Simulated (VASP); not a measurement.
# CdI2 (P-3m1) in VASP: further runs

CdI2 is run at these levels: LDA; tasks: single point, relaxation of cell and atoms.

Everything below comes from runs of VASP 6.6.1. Logs are shortened: lines on timing, memory, paths and dates and some standing lists are left out, and cuts for length are marked.

## (1) The cell of the first run

Symmetry: P-3m1, No. 164, trigonal system. Conventional cell: a = 4.166 Å, b = 4.166 Å, c = 6.658 Å, α = 90.00°, β = 90.00°, γ = 120.00°. Cd (site symmetry -3m) has 6 I at 2.94 Å within 3.9 Å. Within 3.9 Å of I (site symmetry 3m) lie 3 Cd at 2.94 Å.

## (2) Single point, LDA

The input, INCAR:

```
PREC = Accurate
ENCUT = 500
EDIFF = 1E-6
ISMEAR = 0
SIGMA = 0.02
LREAL = False
LASPH = True
NELM = 120
ALGO = Normal
ISIF = 2
LWAVE = False
LCHARG = False
NBANDS = 20
GGA_COMPAT = False
```

The input, KPOINTS:

```
Automatic mesh
0
Gamma
  6 6 4
```

The input, POSCAR:

```
CdI2
1.0
    4.1655504177      0.0000000000      0.0000000000
   -2.0827752088      3.6074724825      0.0000000000
    0.0000000000      0.0000000000      6.6575082359
Cd I
1 2
Direct
    0.0000000000      0.0000000000      0.0000000000
    0.3333333333      0.6666666667      0.2538926493
    0.6666666667      0.3333333333      0.7461073507
```

Potentials or basis: VASP PAW LDA potentials, release 64 (Cd, I).

On the command line:

```sh
$ cat potpaw_LDA.64/Cd/POTCAR potpaw_LDA.64/I/POTCAR > POTCAR
$ mpirun -np 1 vasp_std > vasp.out
```

OUTCAR:

```text
PREC = Accurate
   ENCUT = 500
   EDIFF = 1E-6
   ISMEAR = 0
   LREAL = False
   LASPH = True
   NELM = 120
   ISIF = 2

 ion  position               nearest neighbor table
   1  0.000  0.000  0.000-   2 2.94   3 2.94   2 2.94   3 2.94   3 2.94   2 2.94
   2  0.333  0.667  0.254-   1 2.94   1 2.94   1 2.94
   3  0.667  0.333  0.746-   1 2.94   1 2.94   1 2.94

  LATTYP: Found a hexagonal cell.
 ALAT       =     4.1655504177
 C/A-ratio  =     1.5982301421

  Lattice vectors:

 A1 = (   4.1655504177,   0.0000000000,   0.0000000000)
 A2 = (  -2.0827752088,   3.6074724825,   0.0000000000)
 A3 = (   0.0000000000,   0.0000000000,   6.6575082359)

Analysis of symmetry for initial positions (statically):
=====================================================================
 Subroutine PRICEL returns:
 Original cell was already a primitive cell.

 Routine SETGRP: Setting up the symmetry group for a
 hexagonal supercell.

 Subroutine GETGRP returns: Found 12 space group operations
 (whereof 12 operations were pure point group operations)
 out of a pool of 24 trial point group operations.

The static configuration has the point symmetry D_3d.

Analysis of symmetry for dynamics (positions and initial velocities):
=====================================================================
 Subroutine PRICEL returns:
 Original cell was already a primitive cell.

 Routine SETGRP: Setting up the symmetry group for a
 hexagonal supercell.

 Subroutine GETGRP returns: Found 12 space group operations
 (whereof 12 operations were pure point group operations)
 out of a pool of 24 trial point group operations.

The dynamic configuration has the point symmetry D_3d.

 Subroutine INISYM returns: Found 12 space group operations
 (whereof 12 operations are pure point group operations),
 and found     1 'primitive' translations

----------------------------------------------------------------------------------------

                                     Primitive cell

  volume of cell :     100.0431

  direct lattice vectors                    reciprocal lattice vectors
     4.165550418  0.000000000  0.000000000     0.240064313  0.138601196  0.000000000
    -2.082775209  3.607472482  0.000000000     0.000000000  0.277202392  0.000000000
     0.000000000  0.000000000  6.657508236     0.000000000  0.000000000  0.150206348

  length of vectors
     4.165550418  4.165550418  6.657508236     0.277202392  0.277202392  0.150206348

  position of ions in fractional coordinates (direct lattice)
     0.000000000  0.000000000  0.000000000
     0.333333333  0.666666667  0.253892649
     0.666666667  0.333333333  0.746107351

  ion indices of the primitive-cell ions
   primitive index   ion index
                 1           1
                 2           2
                 3           3

----------------------------------------------------------------------------------------

 KPOINTS: Automatic mesh

Automatic generation of k-mesh.
 Grid dimensions read from file:
 generate k-points for:    6    6    4

 Generating k-lattice:

  Cartesian coordinates                     Fractional coordinates (reciprocal lattice)
     0.040010719  0.023100199  0.000000000     0.166666667  0.000000000  0.000000000
     0.000000000  0.046200399  0.000000000     0.000000000  0.166666667  0.000000000
     0.000000000  0.000000000  0.037551587     0.000000000  0.000000000  0.250000000

  Length of vectors
     0.046200399  0.046200399  0.037551587

  Shift w.r.t. Gamma in fractional coordinates (k-lattice)
     0.000000000  0.000000000  0.000000000

 Subroutine IBZKPT returns following result:
 ===========================================

 Found     24 irreducible k-points:

 Following reciprocal coordinates:
            Coordinates               Weight
  0.000000  0.000000  0.000000      1.000000
  0.166667  0.000000  0.000000      6.000000
  0.333333  0.000000  0.000000      6.000000
  0.500000 -0.000000  0.000000      3.000000
  0.166667  0.166667  0.000000      6.000000
  0.333333  0.166667  0.000000     12.000000
[... 16 lines left out ...]
  0.333333  0.166667  0.500000     12.000000
  0.333333  0.333333  0.500000      2.000000
   k-points           NKPTS =     24   k-points in BZ     NKDIM =     24   number of bands    NBANDS=     20
   number of dos      NEDOS =    301   number of ions     NIONS =      3
   total plane-waves  NPLWV =  45000
   dimension x,y,z NGX =    30 NGY =   30 NGZ =   50
   dimension x,y,z NGXF=    60 NGYF=   60 NGZF=  100
   ions per type =               1   2
   NGX,Y,Z   is equivalent  to a cutoff of  11.97, 11.97, 12.49 a.u.
   NGXF,Y,Z  is equivalent  to a cutoff of  23.95, 23.95, 24.97 a.u.
 SYSTEM =  unknown system
   PREC   = accura    normal or accurate (medium, high low for compatibility)
   ISTART =      0    job   : 0-new  1-cont  2-samecut
   ICHARG =      2    charge: 1-file 2-atom 10-const
   ISPIN  =      1    spin polarized calculation?
   LNONCOLLINEAR =      F non collinear calculations
   LSORBIT =      F    spin-orbit coupling
   LASPH  =      T    aspherical Exc in radial PAW
   ENCUT  =  500.0 eV  36.75 Ry    6.06 a.u.   7.59  7.59 12.14*2*pi/ulx,y,z
   NELM   =    120;   NELMIN=  2; NELMDL= -5     # of ELM steps
   EDIFF  = 0.1E-05   stopping-criterion for ELM
   LREAL  =      F    real-space projection
   EDIFFG = 0.1E-04   stopping-criterion for IOM
   NSW    =      0    number of steps for IOM
   IBRION =     -1    ionic relax: 0-MD 1-quasi-New 2-CG
   NFREE  =      0    steps in history (QN), initial steepest desc. (CG)
   ISIF   =      2    stress and relaxation
   ISYM   =      2    0-nonsym 1-usesym 2-fastsym
   POTIM  = 0.5000    time-step for ionic-motion
   TEBEG  =    0.0;   TEEND  =   0.0 temperature during run
   PSTRESS=    0.0 pullay stress
   NELECT =      26.0000    total number of electrons
   NUPDOWN=      -1.0000    fix difference up-down
   EMIN   =  10.00;   EMAX   =-10.00  energy-range for DOS
   EFERMI =   0.00;   METHOD = LEGACY
   ISMEAR =     0;   SIGMA  =   0.02  broadening in eV -4-tet -1-fermi 0-gaus
   EFERMI_NEDOS =   21; number of points for ismear=-14 and -15
   IALGO  =     38    algorithm
   IMIX   =      4    mixing-type and parameters
     AMIX     =   0.40;   BMIX     =  1.00
     AMIX_MAG =   1.60;   BMIX_MAG =  1.00
  volume/ion in A,a.u.               =      33.35       225.04
  Fermi-wavevector in a.u.,A,eV,Ry     =   1.044729  1.974251 14.850191  1.091458
  Thomas-Fermi vector in A             =   2.179494
   LORBIT       =      0    0 simple, 1 ext, 2 COOP (PROOUT), +10 PAW based schemes
   GGA     = CA    functional components
   LHFCALC =     F    Hartree Fock is set to
   AEXX    =    0.0000 exact exchange contribution
   IVDW    =     0    specifies the selected vdW correction
   LEPSILON=     F    determine dielectric tensor
   LRPA    =     F    only Hartree local field effects (RPA)
 non-spin polarized calculation
 Gauss-broadening in eV      SIGMA  =   0.02
  energy-cutoff  :      500.00
  volume of cell :      100.04
 maximum number of plane-waves:      2568
   NGX = 15   NGY = 15   NGZ = 25

 number of electron      25.9999993 magnetization

 Free energy of the ion-electron system (eV)
  ---------------------------------------------------
  ext. energy  EPLUGINS =         0.00000000
  ---------------------------------------------------
  free energy    TOTEN  =        -7.17366301 eV

  energy without entropy =       -7.17366301  energy(sigma->0) =       -7.17366301

 E-fermi :   2.6688     XC(G=0):  -9.2479

 val. band max:        2.5405362444   @ k =   0.0000   0.0000   0.5000
 cond. band min:       4.7833574194   @ k =   0.5000  -0.0000   0.5000
 fundamental gap:      2.2428211750
 Fermi energy:         2.6688302589

 k-point     1 :       0.0000    0.0000    0.0000
  band No.  band energies     occupation
      1      -9.9638      2.00000
      2      -9.1000      2.00000
      3      -5.2167      2.00000
      4      -5.2167      2.00000
      5      -5.0900      2.00000
      6      -4.9787      2.00000
[... 12 lines left out ...]
     19      11.6910      0.00000
     20      11.7181      0.00000

 k-point     2 :       0.1667    0.0000    0.0000
  band No.  band energies     occupation
      1      -9.8093      2.00000
      2      -9.0819      2.00000
      3      -5.1938      2.00000
      4      -5.1446      2.00000
      5      -5.0522      2.00000
      6      -4.9855      2.00000
[... 12 lines left out ...]
     19      10.4630      0.00000
     20      11.6432      0.00000

 k-point     3 :       0.3333    0.0000    0.0000
  band No.  band energies     occupation
      1      -9.4461      2.00000
      2      -9.0630      2.00000
      3      -5.1708      2.00000
      4      -5.0851      2.00000
      5      -4.9895      2.00000
      6      -4.9350      2.00000
[... 12 lines left out ...]
     19      10.9924      0.00000
     20      11.7477      0.00000

 k-point     4 :       0.5000   -0.0000    0.0000
  band No.  band energies     occupation
      1      -9.1585      2.00000
      2      -9.1348      2.00000
      3      -5.1703      2.00000
      4      -5.0993      2.00000
      5      -4.9788      2.00000
      6      -4.9024      2.00000
[... 12 lines left out ...]
     19      11.7599      0.00000
     20      12.3337      0.00000

 k-point     5 :       0.1667    0.1667    0.0000
  band No.  band energies     occupation
      1      -9.5494      2.00000
      2      -9.0608      2.00000
      3      -5.1700      2.00000
      4      -5.0609      2.00000
      5      -5.0121      2.00000
      6      -4.9508      2.00000
[... 12 lines left out ...]
     19       9.6055      0.00000
     20      12.1748      0.00000
[... 353 lines left out ...]
      6      -4.9025      2.00000
[... 12 lines left out ...]
     19      11.7954      0.00000
     20      12.4296      0.00000

 k-point    22 :       0.1667    0.1667    0.5000
  band No.  band energies     occupation
      1      -9.3667      2.00000
      2      -9.2624      2.00000
      3      -5.1632      2.00000
      4      -5.0858      2.00000
      5      -5.0074      2.00000
      6      -4.9755      2.00000
[... 12 lines left out ...]
     19      10.4246      0.00000
     20      11.4453      0.00000

 k-point    23 :       0.3333    0.1667    0.5000
  band No.  band energies     occupation
      1      -9.1838      2.00000
      2      -9.1048      2.00000
      3      -5.1217      2.00000
      4      -5.0658      2.00000
      5      -4.9679      2.00000
      6      -4.9266      2.00000
[... 12 lines left out ...]
     19      10.5243      0.00000
     20      11.9584      0.00000

 k-point    24 :       0.3333    0.3333    0.5000
  band No.  band energies     occupation
      1      -9.0881      2.00000
      2      -9.0881      2.00000
      3      -5.0245      2.00000
      4      -5.0245      2.00000
      5      -4.9463      2.00000
      6      -4.9232      2.00000
[... 12 lines left out ...]
     19      11.4937      0.00000
     20      11.4937      0.00000

------------------------ aborting loop because EDIFF is reached ----------------------------------------

  FORCE on cell =-STRESS in cart. coord.  units (eV):
  Direction    XX          YY          ZZ          XY          YZ          ZX
  --------------------------------------------------------------------------------------
  -------------------------------------------------------------------------------------
  Total        0.1384525      0.1384525      0.1257976      0.0000000      0.0000000      0.0000000
  in kB        2.2172982      2.2172982      2.0146320      0.0000000      0.0000000      0.0000000
  external PRESSURE =       2.1497428 kB  Pullay stress =       0.0000000 kB

 VOLUME and BASIS-vectors are now :
 -----------------------------------------------------------------------------
  energy-cutoff  :      500.00
  volume of cell :      100.04
      direct lattice vectors                 reciprocal lattice vectors
     4.165550418  0.000000000  0.000000000     0.240064313  0.138601196  0.000000000
    -2.082775209  3.607472482  0.000000000     0.000000000  0.277202392  0.000000000
     0.000000000  0.000000000  6.657508236     0.000000000  0.000000000  0.150206348

 POSITION                                       TOTAL-FORCE (eV/Angst)
 -----------------------------------------------------------------------------------
      0.00000      0.00000      0.00000        -0.000000      0.000000      0.000000
     -0.00000      2.40498      1.69029         0.000000     -0.000000      0.038552
      2.08278      1.20249      4.96722        -0.000000      0.000000     -0.038552
 -----------------------------------------------------------------------------------
    total drift:                                0.000000     -0.000000      0.000000

  FREE ENERGIE OF THE ION-ELECTRON SYSTEM (eV)
  ---------------------------------------------------
  free  energy   TOTEN  =        -7.1736630139 eV

  energy  without entropy=       -7.1736630139  energy(sigma->0) =       -7.17366301
```

Run time: 24 s. Hardware: 1 thread of AMD EPYC 7R43 (Zen 3), shared host; peak memory 0.16 GiB.

What came out:

```
Free energy            : -7.1737 eV
Pressure               : 0.2 GPa
Largest force          : 0.039 eV/Å
Band gap on the k mesh : 2.24 eV, indirect (least direct gap 2.50 eV)
```

Forces in eV/Å, atoms in the order of the input:
```
Cd   0.000  0.000  0.000
I    0.000  0.000  0.039
I    0.000  0.000 -0.039
```

Levels at points of the mesh, in eV from the valence-band top:
| k point | band 11 | band 12 | band 13 | band 14 | band 15 | band 16 |
| --- | --- | --- | --- | --- | --- | --- |
| (0.00, 0.00, 0.00) | -0.20 | -0.20 | -0.12 | 2.39 | 4.21 | 6.21 |
| (0.50, 0.00, 0.00) | -1.75 | -0.90 | -0.13 | 2.60 | 4.77 | 5.58 |
| (0.00, 0.00, 0.50) | -0.53 | 0.00 | 0.00 | 3.72 | 4.30 | 5.95 |
| (0.50, 0.00, 0.50) | -1.35 | -0.59 | -0.57 | 2.24 | 4.64 | 5.54 |

Caveat: spin-orbit coupling is left out, which moves the levels of the heavy elements.

## (3) Relaxation of cell and atoms, LDA

This run uses another cell than the first one, of 35.66 Å³/atom, 1.069 times its volume.

The input, INCAR:

```
PREC = Accurate ; ENCUT = 500
EDIFF = 1E-7 ; ISMEAR = 0
SIGMA = 0.02 ; LREAL = F
LASPH = T ; NELM = 120
ALGO = Normal ; ISIF = 3
LWAVE = F ; LCHARG = F
GGA = CA ; IBRION = 2
NSW = 80 ; EDIFFG = -0.005
GGA_COMPAT = F ; NELMIN = 4
```

KPOINTS is that of step 2.

The input, POSCAR:

```
CdI2
1.0
    4.2440000000      0.0000000000      0.0000000000
   -2.1220000000      3.6754118137      0.0000000000
    0.0000000000      0.0000000000      6.8590000000
Cd I
1 2
Direct
    0.0000000000      0.0000000000      0.0000000000
    0.3333333333      0.6666666667      0.2492000000
    0.6666666667      0.3333333333      0.7508000000
```

Potentials or basis: VASP PAW LDA potentials, release 64 (Cd, I).

On the command line:

```sh
$ cat potpaw_LDA.64/Cd/POTCAR potpaw_LDA.64/I/POTCAR > POTCAR
$ mpirun -np 1 vasp_std > vasp.out
```

Run time: 2.8 min. Hardware: 1 thread of AMD EPYC 7R43 (Zen 3), shared host; peak memory 0.17 GiB.

It converged, with:

* Free energy: -7.1743 eV
* Relaxed volume: 33.47 Å³/atom
* Relaxed cell: a = 4.173 Å, b = 4.173 Å, c = 6.658 Å, α = 90.00°, β = 90.00°, γ = 120.00°
* Space group after relaxing (to 0.05 Å): P-3m1 (No. 164)
* Energy gained by relaxing: 9.6 meV/atom
* Ionic steps: 10
* Pressure after relaxing: 0.0 GPa
* Largest force after relaxing: 0.004 eV/Å
* Band gap on the k mesh: 2.24 eV, indirect (least direct gap 2.47 eV)

Forces in eV/Å, atoms in the order of the input:
```
Cd   0.000  0.000  0.000
I    0.000  0.000 -0.004
I    0.000  0.000  0.004
```

Step by step:
```
step  energy change (eV)  largest force (eV/Å)  pressure (GPa)  volume (Å³)
   1              0.0000                0.1931           -1.65       106.99
   2             -0.0229                0.1738            0.48       101.39
   3             -0.0251                0.0855           -0.05       102.61
   4             -0.0257                0.0736           -0.04       102.40
   5             -0.0270                0.0375           -0.02       101.79
   6             -0.0262                0.0364            0.02       100.58
   7             -0.0273                0.0138           -0.01       101.40
   8             -0.0280                0.0095           -0.01       101.13
   9             -0.0289                0.0030            0.00       100.45
  10             -0.0289                0.0039            0.00       100.40
```

Final structure:
```cif
data_structure
_symmetry_space_group_name_H-M 'P 1'
_symmetry_Int_Tables_number 1
_cell_length_a 4.1727
_cell_length_b 4.1727
_cell_length_c 6.6585
_cell_angle_alpha 90.000
_cell_angle_beta 90.000
_cell_angle_gamma 120.000
_cell_volume 100.40
loop_
_atom_site_label
_atom_site_type_symbol
_atom_site_fract_x
_atom_site_fract_y
_atom_site_fract_z
_atom_site_occupancy
Cd1 Cd 0.00000 0.00000 0.00000 1
I1 I 0.33333 0.66667 0.25450 1
I2 I 0.66667 0.33333 0.74550 1
```

Levels at points of the mesh, in eV from the valence-band top:
```csv
k point,band 10,band 11,band 12,band 13,band 14,band 15,band 16,band 17
"(0.00, 0.00, 0.00)",-0.35,-0.20,-0.20,-0.11,2.36,4.21,6.22,6.22
"(0.50, 0.00, 0.00)",-2.32,-1.73,-0.90,-0.13,2.60,4.77,5.58,6.30
"(0.00, 0.00, 0.50)",-0.52,-0.52,0.00,0.00,3.70,4.30,5.95,5.95
"(0.50, 0.00, 0.50)",-1.46,-1.33,-0.59,-0.57,2.24,4.64,5.55,6.47
```

Caveat: spin-orbit coupling is left out, which moves the levels of the heavy elements. LDA gaps usually lie below the measured ones, often by a third to a half.
